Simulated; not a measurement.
Energy landscape near a MgSe structure

Computed with an electronic-structure code, DFT PBEsol, scalar-relativistic, plane waves, PAW.

Settings: cutoff 420 eV, Γ-centred mesh 8×8×8 on the computed 2-atom cell, Gaussian smearing of 0.02 eV; no spin polarisation.

Reference cell:

```yaml
crystal:
  lattice:
    - [0.00000, 2.96893, 2.96893]
    - [2.96893, 0.00000, 2.96893]
    - [2.96893, 2.96893, 0.00000]
  atoms:
    - { symbol: Mg, position: [0.00000, 0.00000, 0.00000] }
    - { symbol: Se, position: [0.25000, 0.25000, 0.25000] }
```

Each variant moves atoms of this cell by the vectors given, if any (Å), and then applies a symmetric strain (tensor components, Cartesian axes). The reference cell isn't relaxed at this level. Energies are per atom at zero smearing, counted from the lowest variant. Pressure is positive in compression.

1. strain (xx yy zz yz xz xy, %) 2.56 -6.44 2.56 0.00 0.00 0.00
2. no strain; moves: Mg1 (0.150, 0.000, 0.000)
3. strain (xx yy zz yz xz xy, %) 4.63 1.62 4.61 1.71 -1.79 -0.63; moves: Mg1 (0.099, 0.012, 0.002); Se2 (-0.099, -0.012, -0.002)
4. strain (xx yy zz yz xz xy, %) 4.45 4.45 4.45 0.00 0.00 0.00
5. strain (xx yy zz yz xz xy, %) 10.37 3.40 -0.67 0.00 -0.57 0.00; moves: Mg1 (0.000, 0.030, 0.000); Se2 (0.000, -0.030, 0.000)
6. no strain; moves: Se2 (0.000, 0.045, 0.000)
7. strain (xx yy zz yz xz xy, %) -3.01 -3.01 -3.01 0.00 0.00 0.00

| variant | ΔE (meV/atom) | P (GPa) | largest force (eV/Å) | gap on mesh (eV) | space group |
| --- | --- | --- | --- | --- | --- |
| 1 | 4.1 | 0.55 | 0.00 | 2.41 | I-4m2 |
| 2 | ? | ? | ? | ? | ? |
| 3 | 76.3 | -3.75 | 0.70 | 1.76 | P1 |
| 4 | 58.4 | -4.76 | 0.00 | 2.00 | F-43m |
| 5 | ? | ? | ? | ? | ? |
| 6 | 0.0 | 0.02 | 0.22 | 2.46 | Imm2 |
| 7 | 31.9 | 5.22 | 0.00 | 2.92 | F-43m |

Give the withheld rows.

```csv
variant,ΔE (meV/atom),P (GPa),largest force (eV/Å),gap on mesh (eV),space group
2,25.3,0.38,0.74,2.34,Imm2
5,69.9,-4.66,0.23,1.85,C2
```

This zinc-blende form isn't the usual stable structure of the compound.

Run times: 7 timed runs behind this (PBEsol single point; inputs of 2 atoms) took 4.5 to 33 s of wall time each (median 12 s), on one thread (processor not recorded). Launch command: `dft run input.yaml --threads 1 --pin off --max-ram 1331MiB --backend cpu --events-out ev --progress --plain --runs-dir out`. The program was a development build.
